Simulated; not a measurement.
## AgI (Iodargyrite) under changes of volume

One of the cells (34.302 Å³/atom); the others are scaled copies at fixed shape and fractional positions:

```
CELL_PARAMETERS angstrom
4.59000 0.00000 0.00000
-2.29500 3.97506 0.00000
0.00000 0.00000 7.52000
ATOMIC_POSITIONS crystal
I 0.33333 0.66667 0.50000
I 0.66667 0.33333 0.00000
Ag 0.33333 0.66667 0.13000
Ag 0.66667 0.33333 0.63000
```

| Item | Value |
| --- | --- |
| Program | unnamed code |
| Functional | LDA |
| Potentials or basis | all-electron LAPW, scalar-relativistic |
| Cutoff | 236 eV (chosen from the basis error) |
| Basis error allowed | 0.002 eV/atom |
| k mesh | 7 × 7 × 4 |
| Occupations | fermi-dirac, width 0.05 eV |
| Spin | no spin polarisation |

| volume (Å³/atom) | energy over the lowest point (meV/atom) | pressure (GPa) | largest force (eV/Å) |
| --- | --- | --- | --- |
| 32.243 | 0.00 | -0.3 | 0.099 |
| 32.929 | ? | ? | ? |
| 33.616 | 9.36 | -1.8 | 0.084 |
| 34.302 | 18.35 | -2.4 | 0.077 |
| 34.988 | 29.73 | -2.9 | 0.070 |
| 35.674 | 43.19 | -3.4 | 0.064 |
| 36.360 | 58.46 | -3.8 | 0.059 |

Task: What does the run at 32.929 Å³/atom give?

Result: Energy over the lowest point 3.11 meV/atom; pressure -1.1 GPa; largest force 0.091 eV/Å.

Worked out: A Birch-Murnaghan fit of order 3 (a polynomial in V^(-2/3)) to the other rows has its minimum at 31.98 Å³/atom, just outside them, with B0 = V·E''(V) = 41 GPa and B' = 5.3 at fixed shape and positions, which overstates the stiffness. It gives 3.10 meV/atom at 32.929 Å³/atom, against the run's 3.11, and -dE/dV = -1.1 GPa, against -1.1.

Energies are extrapolated to zero smearing.

Timing: 7 timed runs behind this (LDA single point; inputs of 4 atoms) took 22 to 23 s of wall time each (median 22 s), on 2 threads of Intel Xeon Platinum 8375C (Ice Lake). Launch command: `dft run input.yaml --threads 2 --pin off --max-ram 8192MiB --backend cpu --events-out ev --progress --plain --runs-dir out`. The hosts were shared, so the times are rough. The program was a development build.
